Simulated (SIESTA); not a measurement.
ZnSnO3 in SIESTA: the effect of functional

The system is ZnSnO3.

```xyz
10
Lattice="2.6754 1.5447 4.7415 -2.6754 1.5447 4.7415 0.0000 -3.0893 4.7415" Properties=species:S:1:pos:R:3 pbc="T T T"
Sn    0.0000    0.0000    7.1385
Sn    0.0000    0.0000    0.0262
Zn    0.0000    0.0000   11.1530
Zn    0.0000    0.0000    4.0408
O     0.7643   -1.4300    5.7499
O     0.8562    1.3769    5.7499
O    -1.6205    0.0531    5.7499
O    -1.0549   -1.4916    8.1207
O    -0.7643    1.6594    8.1207
O     1.8192   -0.1678    8.1207
```

The cell comes from a database or a generator and needn't be the stable form of this composition.

Alike in all runs:

| Item | Value |
| --- | --- |
| Program | SIESTA 5.4.2 |
| Task | band structure |
| Basis | DZP (energy shift 0.003 Ry; two zetas on semicore shells) |
| Grid cutoff | 800 Ry |
| Energy shift | 0.003 Ry |
| k mesh | 6 × 6 × 6 |
| Occupations | fermi-dirac, width 0.05 eV |
| Spin | no spin polarisation |

**Question.** One run gave: gap on the mesh 1.01 eV; pressure -3.4 GPa; largest force 0.28 eV/Å. Which functional did it use?
A. PBE
B. LDA
C. PBEsol

**Answer.** C.

```tsv
functional	potentials or basis	gap on the mesh (eV)	pressure (GPa)	largest force (eV/Å)
PBE	PseudoDojo 0.4 standard (PBE files)	1.08	3.0	0.27
LDA	PseudoDojo 0.4 standard (LDA files)	1.02	-9.2	0.28
PBEsol	PseudoDojo 0.4 standard (PBEsol files)	1.01	-3.4	0.28
```

Caveats: short orbitals over semicore shells can move pressures by several GPa; the valence orbitals were made in a potential fitted to the semicore shell under them, which widens gaps by tenths of an eV or more; spin-orbit coupling is left out, which moves the levels of the heavy elements; the basis of atomic orbitals isn't converged, which shifts pressures, moduli and gaps.

Wall time of the runs with 10 atoms in the input: PBEsol band structure, 12 min; LDA band structure, 13 min; PBE band structure, 14 min. They ran on one thread of Intel Xeon at 2.5 GHz (Skylake/Cascade Lake). Launch command: `siesta ZnSnO3.fdf > ZnSnO3.out 2>&1`. This isn't a like-for-like benchmark. The hosts were shared with other jobs, which can slow a run.
